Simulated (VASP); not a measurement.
CuI:

```
I Cu
1.0
     4.09020    0.00000    0.00000
     0.00000    4.09020    0.00000
     0.00000    0.00000    6.55146
I Cu
2 2
Direct
  0.00000 0.50000 0.74303
  0.50000 0.00000 0.25697
  0.00000 0.00000 0.00000
  0.50000 0.50000 0.00000
```

Measurements of this composition are mostly on another form, of space group No. 216.

- Program: VASP 6.6.1
- Task: single point
- Functional: PBE
- Potentials or basis: VASP PAW PBE potentials, release 64 (I, Cu)
- Cutoff: 520 eV
- k mesh: 7 × 7 × 4
- Occupations: fermi-dirac, width 0.05 eV
- Spin: no spin polarisation

On this cell: pressure 1.4 GPa; largest force 0.154 eV/Å; band gap on the k mesh 1.62 eV, direct.

The same run follows on a disturbed copy (atoms moved at random, drawn with an rms of 0.05 Å):

```xyz
4
Lattice="4.0902 0.0000 0.0000 0.0000 4.0902 0.0000 0.0000 0.0000 6.5515" Properties=species:S:1:pos:R:3 pbc="T T T"
I     0.0000    2.0652    4.9045
I     2.0843    0.0145    1.7204
Cu   -0.0117    0.0407    0.0174
Cu    2.0669    2.0240   -0.0190
```

**Question.** What does the disturbed cell give?

**Answer.** The energy moves by +2.7 meV/atom; pressure 1.5 GPa; largest force 0.326 eV/Å; band gap on the k mesh 1.62 eV, direct.

Forces in eV/Å, atoms in the order of the input:
```
I    0.105  0.068 -0.301
I   -0.122 -0.062  0.043
Cu   0.092 -0.044  0.075
Cu  -0.074  0.038  0.183
```

Stress tensor (GPa, compression positive):
```
 1.56 -0.01 -0.52
-0.01  1.22 -0.32
-0.52 -0.32  1.65
```

Caveats: spin-orbit coupling is left out, which moves the levels of the heavy elements; this functional lacks dispersion, which binds the layers, so the pressure and a relaxed spacing across them are unreliable (some runs).

Run times: of two timed runs behind this (PBE single point; inputs of 4 atoms), the shorter took 2 min of wall time and the longer 5.5 min, on one MPI rank of Intel Xeon Platinum 8488C (Sapphire Rapids). Launch command: `mpirun -np 1 vasp_std > vasp.out`. The hosts were shared with other jobs.
